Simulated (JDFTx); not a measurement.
# HfS under changes of volume

One of the cells (17.016 Å³/atom); the others are scaled copies at fixed shape and fractional positions:

```xyz
2
Lattice="3.3852 0.0000 0.0000 -1.6926 2.9317 0.0000 0.0000 0.0000 3.4292" Properties=species:S:1:pos:R:3 pbc="T T T"
Hf    0.0000    0.0000    0.0000
S     1.6926    0.9772    1.7146
```

The cell comes from a database or a generator and needn't be the stable form of this composition.

```yaml
Program: JDFTx 1.7.0 (patched build)
Functional: PBE
Potentials_or_basis: PseudoDojo-SR-PBE-0.5-standard
Cutoff: 789 eV
Density_cutoff: 6313 eV
k_mesh: 9 × 9 × 8
Occupations: fermi-dirac, width 0.05 eV
Spin: no spin polarisation
```

| volume (Å³/atom) | energy over the lowest point (meV/atom) | pressure (GPa) |
| --- | --- | --- |
| 15.995 | 50.75 | 13.7 |
| 16.336 | ? | ? |
| 16.676 | 9.99 | 5.7 |
| 17.016 | 1.54 | 2.3 |
| 17.357 | 0.00 | -0.8 |
| 17.697 | 4.66 | -3.6 |
| 18.037 | 14.89 | -6.1 |

Task: What does the run at 16.336 Å³/atom give?

Result: Energy over the lowest point 26.10 meV/atom; pressure 9.5 GPa.

Worked out: A Birch-Murnaghan fit of order 3 (a polynomial in V^(-2/3)) to the other rows has its minimum at 17.27 Å³/atom with B0 = V·E''(V) = 152 GPa and B' = 4.3 at fixed shape and positions, which overstates the stiffness. It gives 26.07 meV/atom at 16.336 Å³/atom, against the run's 26.10, and -dE/dV = 9.5 GPa, against 9.5.

Energies are extrapolated to zero smearing.

Time and hardware: 7 timed runs behind this (PBE equation of state; inputs of 2 atoms) took 49 to 54 s of wall time each (median 49 s), on one thread of Arm Neoverse V2. Launch command: `jdftx -c 1 -i HfS.in -o HfS.out`. The hosts were shared with other jobs.
